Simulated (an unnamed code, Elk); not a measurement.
Band structure of Si

```
Si
1.0
     0.00000    2.71547    2.71547
     2.71547    0.00000    2.71547
     2.71547    2.71547    0.00000
Si
2
Cartesian
  2.7155 2.7155 2.7155
  4.0732 4.0732 4.0732
```

Atoms are numbered in the order listed.

Conventional cell: a = 5.431 Å, b = 5.431 Å, c = 5.431 Å, α = 90.00°, β = 90.00°, γ = 90.00°. Around Si (atom 1) lie 4 Si at 2.35 Å.

The structure is an experimental refinement, used without relaxation.

All numbers below come from Elk 11.2.3 with local patches, DFT, PBE, all-electron APW+lo, Dirac cores, scalar-relativistic bands.

The runs use a Γ-centred 9×9×9 k mesh, Fermi–Dirac smearing of 0.0272 eV, R·Kmax = 8 on the mean sphere radius, lmax = 10, no spin polarisation; local orbitals for empty d or f shells were added to the species files; the unnamed code's LAPW agrees with Elk's plain run of this crystal within 0.15 eV in the gap (where the two part, Elk's levels and gaps are left out).

Points in fractions of the reciprocal vectors of this cell: Γ (0, 0, 0), X (0.5, 0, 0.5), U (0.625, 0.25, 0.625), K (0.375, 0.375, 0.75), L (0.5, 0.5, 0.5), W (0.5, 0.25, 0.75). The path joins them by straight lines in the order Γ–X–U–K–Γ–L–W–X; legs that retrace an earlier one aren't tabulated. Energies are in eV from the top of the valence band.

Task: Is there a gap, and where are the band edges?

Result: 0.58 eV, indirect from Γ to the line Γ–X (0.5, 0, 0.5).

Task: List the levels between -5 and 5 eV at the symmetry points.

Result: 
Γ: 0.00 (×3), 2.56 (×3), 3.35
X: -2.85 (×2), 0.71 (×2)
U: -4.30, -2.43, 1.21, 4.13
K: -4.30, -2.43, 1.21, 4.13
L: -1.20 (×2), 1.53, 3.34 (×2)
W: -3.85 (×2), 4.27 (×2)

Task: What is the character of the state at the top of the valence band on the path?

Result: Si p 46 %, Si d 7 % inside the spheres, with 47 % between them (or in higher l).

Task: What is the character of the state at the bottom of the conduction band on the path?

Result: Si s 11 %, Si d 9 %, Si p 9 % inside the spheres, with 71 % between them (or in higher l).

Wall time of the runs with 2 atoms in the input: unnamed code, 7 s on one thread (processor not recorded). Some hosts were shared, so the times are rough. The unnamed code was a development build.
